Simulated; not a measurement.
## Cs₂O at several levels of theory

One geometry, relaxed with PBE, and single points on it; plane waves with PAW potentials, scalar-relativistic unless the row names spin-orbit coupling. No spin polarisation. Meshes are on the primitive cell of 3 atoms. Gaps are the least over mesh and band path; pressure is positive in compression. Smearing is Gaussian, 0.02 eV.

```yaml
crystal:
  lattice:
    - [2.12593, 1.22741, 7.53072]
    - [-2.12593, 1.22741, 7.53072]
    - [0.00000, -2.45482, 7.53072]
  atoms:
    - { symbol: Cs, position: [0.26628, 0.26628, 0.26628] }
    - { symbol: Cs, position: [0.73372, 0.73372, 0.73372] }
    - { symbol: O, position: [0.00000, 0.00000, 0.00000] }
```

```
level cutoff (eV) k mesh gap (eV) pressure (GPa) rough cost with bands (core-min)
  PBE          420  12×12×12      0.54             0.0                               0.8
```

**Question.** What do r2SCAN, PBE with spin-orbit coupling, PBEsol give on the same cell?

**Answer.**
```json
{"level": "r2SCAN", "cutoff (eV)": "500", "k mesh": "12×12×12", "gap (eV)": "0.78", "pressure (GPa)": "-0.7", "rough cost with bands (core-min)": "1.5"}
{"level": "PBE with spin-orbit coupling", "cutoff (eV)": "420", "k mesh": "12×12×12", "gap (eV)": "0.54", "pressure (GPa)": "0.0", "rough cost with bands (core-min)": "1.9"}
{"level": "PBEsol", "cutoff (eV)": "420", "k mesh": "12×12×12", "gap (eV)": "0.54", "pressure (GPa)": "-1.3", "rough cost with bands (core-min)": "0.7"}
```

Spin-orbit coupling is left out except in a row that names it, which matters for the bands of heavy elements.